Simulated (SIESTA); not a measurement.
# GeSe2 under changes of volume

One of the cells (28.111 Å³/atom); the others are scaled copies at fixed shape and fractional positions:

```
Se Ge
1.0
    -2.96832    2.96832    4.78565
     2.96832   -2.96832    4.78565
     2.96832    2.96832   -4.78565
Se Ge
4 2
Direct
  0.11296 0.12500 0.48796
  0.87500 0.36296 0.98796
  0.37500 0.88704 0.01204
  0.63704 0.62500 0.51204
  0.00000 0.00000 0.00000
  0.75000 0.25000 0.50000
```

The cell comes from a database or a generator and needn't be the stable form of this composition.

| Property | Result |
| --- | --- |
| Program | SIESTA 5.4.2 |
| Functional | LDA |
| Potentials or basis | PseudoDojo 0.4 standard (LDA files) |
| Basis | DZP (energy shift 0.003 Ry; two zetas on semicore shells) |
| Grid cutoff | 800 Ry |
| Energy shift | 0.003 Ry |
| k mesh | 4 × 4 × 4 |
| Occupations | fermi-dirac, width 0.05 eV |
| Spin | no spin polarisation |

```tsv
volume (Å³/atom)	energy over the lowest point (meV/atom)	pressure (GPa)	gap on the mesh (eV)	largest force (eV/Å)
26.424	?	?	?	?
26.986	7.78	2.3	1.66	0.934
27.548	1.81	1.1	1.60	0.728
28.111	0.00	0.0	1.55	0.538
28.673	1.86	-1.0	1.49	0.362
29.235	7.01	-1.9	1.41	0.198
29.797	15.11	-2.7	1.33	0.048
```

Task: What does the run at 26.424 Å³/atom give?

Result: Energy over the lowest point 18.42 meV/atom; pressure 3.8 GPa; gap on the mesh 1.71 eV; largest force 1.158 eV/Å.

Worked out: A Birch-Murnaghan fit of order 3 (a polynomial in V^(-2/3)) to the other rows has its minimum at 28.10 Å³/atom with B0 = V·E''(V) = 53 GPa and B' = 4.7 at fixed shape and positions, which overstates the stiffness. It gives 18.37 meV/atom at 26.424 Å³/atom, against the run's 18.42, and -dE/dV = 3.7 GPa, against 3.8. A parabola through the other rows of the gap, of slope -1.64 eV per unit of ln V there, extrapolates to 1.70 eV, against the run's 1.71.

Energies are extrapolated to zero smearing.

Caveats: the basis of atomic orbitals isn't converged, which shifts pressures, moduli and gaps; forces of over 1 eV/Å show positions far from the minimum, so gaps and moduli don't describe the material at rest (some runs).

A mesh can miss the band edges. Spin-orbit coupling on Ge, Se is left out.

Timing: 7 timed runs behind this (LDA single point; inputs of 6 atoms) took 80 to 93 s of wall time each (median 83 s), on one thread of Arm Neoverse V1. Launch command of the longest: `siesta GeSe2.fdf > GeSe2.out 2>&1`. The hosts were shared, so the times are rough.
